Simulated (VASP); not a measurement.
## GaAs: formation energy of Al on the Ga site

How easily does Al on the Ga site form in GaAs? The host is relaxed first, then a supercell is run with and without the defect. The start is a cell from a database of measured crystal structures.

Method: PBEsol; plane waves and PAW (As, Ga), in the first sound run; inputs show where later runs differ, in VASP 6.6.1.

Experimental background.

For GaAs, zincblende (commercial semi-insulating (001) wafer, relaxed), “Investigation of Radiation Effect on Structural and Optical Properties of GaAs under High-Energy Electron Irradiation” (2022, pmc:9457441) gives, by high-resolution XRD, reciprocal space mapping: lattice constant a (cubic a from (004) reciprocal space maps; peak position was aligned …) 5.653 Å [Peak position aligned to 66.049 deg for all samples, so the value is effectively fixed by …].

For GaAs, zincblende (semi-insulating GaAs(001) reference substrate, 300 K), “Evidence of valence band perturbations in GaAsN/GaAs(001): A combined variable-angle spectroscopic ellipsometry and modulated photoreflectance investigation” (2008, arxiv:0805.2212) gives, by modulated photoreflectance, low-field lineshape fit: band gap (direct gap E0 at Gamma from PR) 1.418 ± 0.005 eV.

Report form: the programs' logs are mostly left out.

**1. The host crystal**

The structure is cubic, space group F-43m (No. 216). Conventional cell: a = 5.654 Å, b = 5.654 Å, c = 5.654 Å, α = 90.00°, β = 90.00°, γ = 90.00°. Nearest to As lie 4 Ga at 2.45 Å. Nearest to Ga lie 4 As at 2.45 Å. Farther neighbours are not listed.

**2. The host at zero pressure**

First cell and atoms are relaxed at a raised cutoff, so that later runs start from this functional's own cell.

Input file INCAR:

```
SYSTEM = GaAs
PREC = Accurate
ENCUT = 350
EDIFF = 1E-06
NELM = 120
ISMEAR = 0
SIGMA = 0.05
LREAL = .FALSE.
ALGO = Normal
GGA = PS
NBANDS = 10
LORBIT = 11
LWAVE = .FALSE.
LCHARG = .FALSE.
KPAR = 8
LASPH = .TRUE.
IBRION = 2
NSW = 40
ISIF = 3
EDIFFG = -0.02
POTIM = 0.4
```

Input file POSCAR:

```
GaAs
1.0
    0.0000000000      2.8268500000      2.8268500000
    2.8268500000      0.0000000000      2.8268500000
    2.8268500000      2.8268500000      0.0000000000
As Ga
1 1
Direct
    0.7500000000      0.7500000000      0.7500000000
    0.0000000000      0.0000000000      0.0000000000
```

Input file KPOINTS:

```
Automatic mesh
0
Gamma
6 6 6
0 0 0
```

Potentials, in the order of the species: As and Ga (PBE family, release 64).

On the command line:

```bash
mpirun -np 8 vasp_std
```

The job ended after 7 s (8 MPI ranks of AMD EPYC 7R43, shared host; peak memory 0.93 GiB; 50 s of CPU time).

The gap is read on the k-mesh alone, so it is an upper bound where the band edges lie off the mesh. The PAW data sets were made with PBE, which is usual practice but a small mismatch for other functionals. The data set Ga keeps the semicore shell frozen, which is cheaper and a little less accurate. The run keeps the 24 symmetry operations of its start, so it cannot find a distortion of lower symmetry.

The steps of the relaxation:

```
step  energy less that of the first step (eV)  largest force (eV/Å)  pressure (GPa)  volume (Å³)
   1                                   0.0000                0.0000            1.10        45.18
   2                                  -0.0022                0.0000           -0.21        46.00
   3                                  -0.0023                0.0000            0.01        45.86
```

```
conventional cell, symmetrised  before  after  change
                         a (Å)   5.654  5.682  +0.5 %
                         b (Å)   5.654  5.682  +0.5 %
                         c (Å)   5.654  5.682  +0.5 %
              volume (Å³/atom)   22.59  22.93  +1.5 %
```

Final coordinates:

```
As Ga
1.0
     0.00000    2.84090    2.84090
     2.84090    0.00000    2.84090
     2.84090    2.84090    0.00000
As Ga
1 1
Cartesian
  4.2613 4.2613 4.2613
  0.0000 0.0000 0.0000
```

This step gave:

| Item | Value |
| --- | --- |
| electronic cycles | 23 |
| electrons | 8 |
| free energy (TOTEN) | -9.053 eV |
| Fermi energy | 2.713 eV |
| labelled metallic, from the levels on this mesh | no |
| gap on the k-mesh | 0.3998 eV |
| least direct gap on the k-mesh | 0.3998 eV |

The run ended after 3 ionic steps, 0.002 eV below its first step, once forces and stress met EDIFFG = -0.02.

**3. The supercell without the defect**

System of this step: GaAs. The cell holds 54 atoms: 27 As and 27 Ga. Its edges and angles: a = 12.053 Å, b = 12.053 Å, c = 12.053 Å, α = 60.0°, β = 60.0°, γ = 60.0°. It derives from GaAs.

The same cell, mesh and cutoff without the defect give the energy to subtract and, in a gapped host, the band edges to count from, so that most errors cancel.

Input file INCAR:

```
SYSTEM = GaAs
PREC = Normal
ENCUT = 300
EDIFF = 1E-05
NELM = 120
ISMEAR = 0
SIGMA = 0.05
LREAL = Auto
ALGO = Fast
GGA = PS
NBANDS = 152
LORBIT = 11
LWAVE = .FALSE.
LCHARG = .FALSE.
KPAR = 4
NCORE = 2
LASPH = .TRUE.
```

Input file POSCAR:

```
GaAs
1.0
    0.0000000000      8.5226885337      8.5226885337
    8.5226885337      0.0000000000      8.5226885337
    8.5226885337      8.5226885337      0.0000000000
As Ga
27 27
Direct
    0.2500000000      0.2500000000      0.2500000000
    0.2500000000      0.2500000000      0.5833333333
    0.2500000000      0.2500000000      0.9166666667
    0.2500000000      0.5833333333      0.2500000000
    0.2500000000      0.5833333333      0.5833333333
    0.2500000000      0.5833333333      0.9166666667
    0.2500000000      0.9166666667      0.2500000000
    0.2500000000      0.9166666667      0.5833333333
    0.2500000000      0.9166666667      0.9166666667
    0.5833333333      0.2500000000      0.2500000000
    0.5833333333      0.2500000000      0.5833333333
    0.5833333333      0.2500000000      0.9166666667
    0.5833333333      0.5833333333      0.2500000000
    0.5833333333      0.5833333333      0.5833333333
    0.5833333333      0.5833333333      0.9166666667
    0.5833333333      0.9166666667      0.2500000000
    0.5833333333      0.9166666667      0.5833333333
    0.5833333333      0.9166666667      0.9166666667
    0.9166666667      0.2500000000      0.2500000000
    0.9166666667      0.2500000000      0.5833333333
    0.9166666667      0.2500000000      0.9166666667
    0.9166666667      0.5833333333      0.2500000000
    0.9166666667      0.5833333333      0.5833333333
    0.9166666667      0.5833333333      0.9166666667
    0.9166666667      0.9166666667      0.2500000000
    0.9166666667      0.9166666667      0.5833333333
    0.9166666667      0.9166666667      0.9166666667
    0.0000000000      0.0000000000      0.0000000000
    0.0000000000      0.0000000000      0.3333333333
    0.0000000000      0.0000000000      0.6666666667
    0.0000000000      0.3333333333      0.0000000000
    0.0000000000      0.3333333333      0.3333333333
    0.0000000000      0.3333333333      0.6666666667
    0.0000000000      0.6666666667      0.0000000000
    0.0000000000      0.6666666667      0.3333333333
    0.0000000000      0.6666666667      0.6666666667
    0.3333333333      0.0000000000      0.0000000000
    0.3333333333      0.0000000000      0.3333333333
    0.3333333333      0.0000000000      0.6666666667
    0.3333333333      0.3333333333      0.0000000000
    0.3333333333      0.3333333333      0.3333333333
    0.3333333333      0.3333333333      0.6666666667
    0.3333333333      0.6666666667      0.0000000000
    0.3333333333      0.6666666667      0.3333333333
    0.3333333333      0.6666666667      0.6666666667
    0.6666666667      0.0000000000      0.0000000000
    0.6666666667      0.0000000000      0.3333333333
    0.6666666667      0.0000000000      0.6666666667
    0.6666666667      0.3333333333      0.0000000000
    0.6666666667      0.3333333333      0.3333333333
    0.6666666667      0.3333333333      0.6666666667
    0.6666666667      0.6666666667      0.0000000000
    0.6666666667      0.6666666667      0.3333333333
    0.6666666667      0.6666666667      0.6666666667
```

Input file KPOINTS:

```
Automatic mesh
0
Gamma
2 2 2
0 0 0
```

On the command line:

```bash
mpirun -np 8 vasp_std
```

Wall time 66 s (8 MPI ranks); peak memory 2.5 GiB; 8.4 min of CPU time.

Numbers from this step:

```
electronic cycles   : 15
electrons           : 216
free energy (TOTEN) : -244.4323 eV
Fermi energy        : 2.714 eV
gap on the k-mesh   : 0.4008 eV
```

No direct gap is given, since this cell folds other wave vectors onto the zone centre.

The perfect cell has a gap of 0.40 eV on this mesh, with its valence-band top at 2.510 eV, and only the neutral defect is run.

**4. Reference Al**

This step: PBEsol; plane waves and PAW (Al) (VASP 6.6.1).

System of this step: Al. Symmetry: Fm-3m, No. 225, cubic system. The conventional cell has a = 4.050 Å, b = 4.050 Å, c = 4.050 Å, α = 90.00°, β = 90.00°, γ = 90.00°. Nearest to Al lie 12 Al at 2.86 Å.

The reference for Al is its crystal, relaxed at the cutoff of the large cell.

Input file INCAR:

```
SYSTEM = Al
PREC = Normal
ENCUT = 300
EDIFF = 1E-05
NELM = 120
ISMEAR = 1
SIGMA = 0.1
LREAL = Auto
ALGO = Fast
GGA = PS
NBANDS = 7
LORBIT = 11
LWAVE = .FALSE.
LCHARG = .FALSE.
KPAR = 8
LASPH = .TRUE.
IBRION = 2
NSW = 25
ISIF = 3
EDIFFG = -0.02
POTIM = 0.4
```

Input file POSCAR:

```
Al
1.0
    0.0000000000      2.0250000000      2.0250000000
    2.0250000000      0.0000000000      2.0250000000
    2.0250000000      2.0250000000      0.0000000000
Al
1
Direct
    0.0000000000      0.0000000000      0.0000000000
```

Input file KPOINTS:

```
Automatic mesh
0
Gamma
11 11 11
0 0 0
```

The projector-augmented-wave data sets are Al (PBE family, release 64).

On the command line:

```bash
mpirun -np 8 vasp_std
```

The job ended after 2.2 s (8 MPI ranks; peak memory 0.55 GiB; 11 s of CPU time).

This run has no spin polarisation. Its electron count is odd, so without a moment it is a metal by construction. The k-mesh is coarse for a metal. The run keeps the 48 symmetry operations of its start, so it cannot find a distortion of lower symmetry.

Step by step:

```
step  energy less that of the first step (eV)  largest force (eV/Å)  pressure (GPa)  volume (Å³)
   1                                   0.0000                0.0000           -2.23        16.61
   2                                  -0.0031                0.0000            0.07        16.17
```

```
conventional cell, symmetrised  before  after  change
                         a (Å)   4.050  4.014  -0.9 %
                         b (Å)   4.050  4.014  -0.9 %
                         c (Å)   4.050  4.014  -0.9 %
              volume (Å³/atom)   16.61  16.17  -2.7 %
```

The relaxed structure:

```xyz
1
Lattice="0.0000 2.0069 2.0069 2.0069 0.0000 2.0069 2.0069 2.0069 0.0000" Properties=species:S:1:pos:R:3 pbc="T T T"
Al    0.0000    0.0000    0.0000
```

This step gave:

```
electronic cycles                               : 13
electrons                                       : 3
free energy (TOTEN)                             : -4.097 eV
energy at zero smearing                         : -4.096 eV
Fermi energy                                    : 8.173 eV
labelled metallic, from the levels on this mesh : yes
```

The run ended after 2 ionic steps, 0.003 eV below its first step, once forces and stress met EDIFFG = -0.02.

Energy at zero smearing: -4.09621 eV.

**5. Reference Ga**

This step: PBEsol; plane waves and PAW (Ga) (VASP 6.6.1).

System of this step: Ga. The structure is orthorhombic, space group Cmce (No. 64). Conventional cell: a = 4.432 Å, b = 7.598 Å, c = 4.556 Å, α = 90.00°, β = 90.00°, γ = 90.00°. Ga has 7 Ga at 2.49 to 2.75 Å nearest.

The reference for Ga is its crystal, relaxed at the cutoff of the large cell.

Edit INCAR of step 4 so:

```diff
@@ -1,2 +1,2 @@
-SYSTEM = Al
+SYSTEM = Ga
 PREC = Normal
@@ -10,3 +10,3 @@
 GGA = PS
-NBANDS = 7
+NBANDS = 12
 LORBIT = 11
```

Input file POSCAR:

```
Ga
1.0
    2.2160233304     -3.7989918401      0.0000000000
    2.2160233304      3.7989918401      0.0000000000
    0.0000000000      0.0000000000      4.5555035300
Ga
4
Direct
    0.6556957200      0.3443042800      0.4154013900
    0.8443042800      0.1556957200      0.9154013900
    0.3443042800      0.6556957200      0.5845986100
    0.1556957200      0.8443042800      0.0845986100
```

Input file KPOINTS:

```
Automatic mesh
0
Gamma
7 7 6
0 0 0
```

Potentials, in the order of the species: Ga (PBE family, release 64).

On the command line:

```bash
mpirun -np 8 vasp_std
```

Run time: 8.6 s. Hardware: 8 MPI ranks; peak memory 0.8 GiB.

The run keeps the 8 symmetry operations of its start, so it cannot find a distortion of lower symmetry.

Relaxation path:

```
step  energy less that of the first step (eV)  largest force (eV/Å)  pressure (GPa)  volume (Å³)
   1                                   0.0000                0.0209            0.26        76.70
   2                                  -0.0004                0.0170            0.01        76.98
```

```
conventional cell, symmetrised  before  after  change
                         a (Å)   4.432  4.436  +0.1 %
                         b (Å)   7.598  7.614  +0.2 %
                         c (Å)   4.556  4.558  +0.1 %
              volume (Å³/atom)   19.18  19.24  +0.4 %
```

The relaxed structure:

```cif
data_structure
_symmetry_space_group_name_H-M 'P 1'
_symmetry_Int_Tables_number 1
_cell_length_a 4.4060
_cell_length_b 4.4060
_cell_length_c 4.5580
_cell_angle_alpha 90.000
_cell_angle_beta 90.000
_cell_angle_gamma 119.544
_cell_volume 76.98
loop_
_atom_site_label
_atom_site_type_symbol
_atom_site_fract_x
_atom_site_fract_y
_atom_site_fract_z
_atom_site_occupancy
Ga1 Ga 0.65560 0.34440 0.41548 1
Ga2 Ga 0.84440 0.15560 0.91548 1
Ga3 Ga 0.34440 0.65560 0.58452 1
Ga4 Ga 0.15560 0.84440 0.08452 1
```

Numbers from this step:

```yaml
electrons: 12
free_energy_toten: -13.35 eV
energy_at_zero_smearing: -13.35 eV
fermi_energy: 2.349 eV
```

The run ended after 2 ionic steps, 0.000 eV below its first step, once forces and stress met EDIFFG = -0.02.

Energy at zero smearing: -13.35350 eV.

**6. Reference As**

This step: PBEsol; plane waves and PAW (As) (VASP 6.6.1).

System of this step: As. The structure is trigonal, space group R-3m (No. 166). The conventional cell has a = 3.756 Å, b = 3.756 Å, c = 10.544 Å, α = 90.00°, β = 90.00°, γ = 120.00°. Nearest to As lie 3 As at 2.50 Å.

As is not exchanged here; its energy serves the host's formation enthalpy.

Edit INCAR of step 5 so:

```diff
@@ -1,2 +1,2 @@
-SYSTEM = Ga
+SYSTEM = As
 PREC = Normal
@@ -5,3 +5,3 @@
 NELM = 120
-ISMEAR = 1
+ISMEAR = 0
 SIGMA = 0.1
@@ -10,3 +10,3 @@
 GGA = PS
-NBANDS = 12
+NBANDS = 11
 LORBIT = 11
```

Input file POSCAR:

```
As
1.0
    3.6782193145     -1.8781913306      0.0000000000
    3.6782193145      1.8781913306      0.0000000000
    2.7191675635      0.0000000000      3.1085410986
As
2
Direct
    0.7740000000      0.7740000000      0.7740000000
    0.2260000000      0.2260000000      0.2260000000
```

Input file KPOINTS:

```
Automatic mesh
0
Gamma
9 9 9
0 0 0
```

Potentials, in the order of the species: As (PBE family, release 64).

On the command line:

```bash
mpirun -np 8 vasp_std
```

Run time: 20 s. Hardware: 8 MPI ranks; peak memory 0.79 GiB.

The gap is under twice the smearing width, so the edge states are partly filled and the run can't tell a small gap from a semimetal. The run keeps the 12 symmetry operations of its start, so it cannot find a distortion of lower symmetry.

Relaxation path:

```
step  energy less that of the first step (eV)  largest force (eV/Å)  pressure (GPa)  volume (Å³)
   1                                   0.0000                0.4537            0.92        42.95
   2                                  -0.0092                0.0612           -1.15        43.56
   3                                  -0.0093                0.0901           -1.08        43.52
   4                                  -0.0142                0.0315           -0.61        42.99
   5                                  -0.0181                0.0557            0.17        42.08
   6                                  -0.0215                0.0179            0.14        41.93
   7                                  -0.0227                0.0098            0.13        41.79
   8                                  -0.0227                0.0142            0.12        41.77
```

```
conventional cell, symmetrised  before   after  change
                         a (Å)   3.756   3.789  +0.9 %
                         b (Å)   3.756   3.789  +0.9 %
                         c (Å)  10.544  10.079  -4.4 %
              volume (Å³/atom)   21.48   20.88  -2.8 %
```

The atoms that moved most (Å, as changes of fractional coordinates times the final cell):

```
atom      dx     dy      dz  length
 As1  -0.042  0.000  -0.013   0.044
 As2   0.042  0.000   0.013   0.044
```

The relaxed structure:

```xyz
2
Lattice="3.5328 -1.8944 -0.0546 3.5328 1.8944 -0.0546 2.5655 0.0000 3.0807" Properties=species:S:1:pos:R:3 pbc="T T T"
As    7.4128    0.0000    2.2870
As    2.2183    0.0000    0.6844
```

Numbers from this step:

- electronic cycles: 39
- electrons: 10
- free energy (TOTEN): -10.23 eV
- energy at zero smearing: -10.22 eV
- Fermi energy: 5.583 eV
- labelled metallic, from the levels on this mesh: no
- gap on the k-mesh: 0.09560 eV
- least direct gap on the k-mesh: 0.5991 eV

The run ended after 8 ionic steps, 0.023 eV below its first step, once forces and stress met EDIFFG = -0.02.

Energy at zero smearing: -10.22495 eV.

[end of part 1 of 2]

[Lines on the potential files, build, host, timing and source positions are cut from VASP's logs without a mark.]

[Logs are printed without paths, hosts, clocks, repeated set-up lines and the standing remarks that a program may print on its own settings, such as how far it seeks lower states.]

[Hosts, paths, dates, database ids (printed as entryN), source tags and the programs' standing remarks are cut or masked in the printed files.]

[In band tables of VASP the shares of atoms and orbitals are scaled to a sum of 1 inside the atoms' spheres.]

[Runs that stopped without an error message from VASP are left out.]
